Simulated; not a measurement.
**Mn$_{3}$SnN: computed properties**

All numbers below come from an electronic-structure code, DFT PBEsol, scalar-relativistic, plane waves, PAW.

Settings: cutoff 420 eV, Γ-centred mesh 10×10×10 on the computed 5-atom cell, Gaussian smearing of 0.10 eV; collinear spin from starting moments 0.83 0.83 0.83 0 0 μB.

The structure is relaxed at this level of theory with its symmetry kept. Whether it is the stable form of this composition wasn't checked.

```cif
data_structure
_symmetry_space_group_name_H-M 'Pm-3m'
_symmetry_Int_Tables_number 221
_cell_length_a 3.8167
_cell_length_b 3.8167
_cell_length_c 3.8167
_cell_angle_alpha 90.000
_cell_angle_beta 90.000
_cell_angle_gamma 90.000
_cell_volume 55.60
loop_
_atom_site_label
_atom_site_type_symbol
_atom_site_symmetry_multiplicity
_atom_site_Wyckoff_symbol
_atom_site_fract_x
_atom_site_fract_y
_atom_site_fract_z
_atom_site_occupancy
Mn1 Mn 3 c 0.00000 0.50000 0.50000 1
Sn1 Sn 1 a 0.00000 0.00000 0.00000 1
N1 N 1 b 0.50000 0.50000 0.50000 1
```

```json
{"Space group": "Pm-3m (No. 221)", "Volume per atom": "11.12 Å³", "Formation energy from the elements' standard states (uncorrected)": "-0.218 eV/atom", "Kohn–Sham band gap": "none (metal)", "Density of states at the Fermi level": "4.39 states/eV per cell", "Löwdin character within 0.5 eV of the Fermi level": "Mn 3d 95 %", "Bulk modulus": "239 GPa", "Its pressure derivative": "5.3", "Bader charges (e)": "Mn (3 in the cell) 0.45, Sn (1 in the cell) 0.10, N (1 in the cell) -1.44", "Total moment": "2.44 μB per cell", "Site moments (μB; atoms counted from 1 over the whole cell)": "Mn (atom 1) 0.75, Mn (atom 2) 0.75, Mn (atom 3) 0.75, Sn (atom 4) -0.06, N (atom 5) -0.07"}
```

Only this magnetic start was tried.

Cost: 9 runs of about 13 core-minutes in all, on Arm Neoverse V1 (shared hosts).